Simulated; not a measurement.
# KIO3: a single-point run

The task is a single-point run on KIO3. The structure is shown as the input types it.

Program: an electronic-structure code. Level of theory: density functional or hybrid calculation with the settings of its input, plane waves (as first typed). These are calculated values, not measurements.

1 further run of the same task is left out (it didn't finish).

## (1) The system as given

The structure is trigonal, space group R3m (No. 160). The conventional cell has a = 6.239 Å, b = 6.239 Å, c = 7.948 Å, α = 90.00°, β = 90.00°, γ = 120.00°. K (site symmetry 3m) has 9 O at 2.94 to 3.17 Å as nearest neighbours. I (site symmetry 3m) is surrounded by 3 O at 1.82 Å. O (site symmetry m) has 1 I at 1.82 Å as nearest neighbours.

As a file:

```
K I O
1.0
     3.11968    1.80115    2.64933
    -3.11968    1.80115    2.64933
     0.00000   -3.60230    2.64933
K I O
1 1 3
Direct
  0.50211 0.50211 0.50211
  0.00630 0.00630 0.00630
  0.60148 0.04667 0.04667
  0.04667 0.04667 0.60148
  0.04667 0.60148 0.04667
```

## (2) The run

Contents of input.yaml:

```yaml
crystal:
  lattice:
    - [3.1196798069, 1.8011479763, 2.6493290759]
    - [-3.1196798069, 1.8011479763, 2.6493290759]
    - [0.0, -3.6022959525, 2.649329076]
  atoms:
    - { symbol: K, position: [0.5021143061, 0.5021143061, 0.5021143061] }
    - { symbol: I, position: [0.0062975345, 0.0062975345, 0.0062975345] }
    - { symbol: O, position: [0.6014778405, 0.0466707342, 0.0466695847] }
    - { symbol: O, position: [0.0466707342, 0.0466695847, 0.6014778405] }
    - { symbol: O, position: [0.0466695847, 0.6014778405, 0.0466707342] }
kpoints:
  mp_grid: { grid: [4, 4, 4] }
hamiltonian:
  xc: r2scan
scf:
  occupations: { method: fixed }
  n_extra_bands: 5
  max_iter: 95
output:
  forces: true
  stress: true
  eigenvalues: true
basis:
  ecutwfc: 120
```

Command:

```bash
$ dft run input.yaml --threads 4 --pin off --max-ram 4608MiB --backend cpu --events-out ev --progress --plain --runs-dir out
```

What happens when this is run?

The run converged and reported no error, with warnings (cutoff below recommended, structure snapped to symmetry). It gives a largest force of 5.1 eV/Å, which is large; a structure far from rest gives such values too, whatever the setting.

Look at the input: basis.ecutwfc is 120. With so few plane waves the basis is incomplete by a wide margin. The potentials' recommended cutoff is 500 eV.

The test: delete basis.ecutwfc (the default then holds).

Time and hardware: of two timed runs behind this (inputs of 5 atoms), the shorter needed 1.1 s of wall time and the longer 4.6 s, on 4 threads of Arm Neoverse N1. Among them: r2SCAN single point, 4.6 s. The hosts were shared, and the program was a development build.
